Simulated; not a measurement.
The calculation used DFT PBE, scalar-relativistic, plane waves, PAW.

Plane waves to 420 eV, a k mesh through Γ of 10×10×10 on the computed 4-atom cell and Gaussian smearing (0.10 eV); no spin polarisation.

Structure with the computed forces (eV/Å) in the last three columns:

```xyz
4
Lattice="0.0000 3.2935 3.2935 3.2935 0.0000 3.2935 3.2935 3.2935 0.0000" Properties=species:S:1:pos:R:3:forces:R:3 pbc="T T T" pressure_GPa=0.80
Li    1.6467    1.6467    1.6467    0.0000   -0.0020   -0.0080
Li    4.9378    4.9312    4.8962    0.0050    0.0220    0.1070
Li    3.2935    3.2935    3.2935   -0.0030   -0.0070   -0.0350
In    0.0000    0.0000    0.0000   -0.0020   -0.0130   -0.0640
```

Stress tensor (GPa, compression positive):

```
 0.81 -0.10 -0.02
-0.10  0.81  0.00
-0.02  0.00  0.80
```

Run time: the PBE single point behind this (4 atoms in its input) took 85 s of wall time on one thread (processor not recorded). The program was a development build.
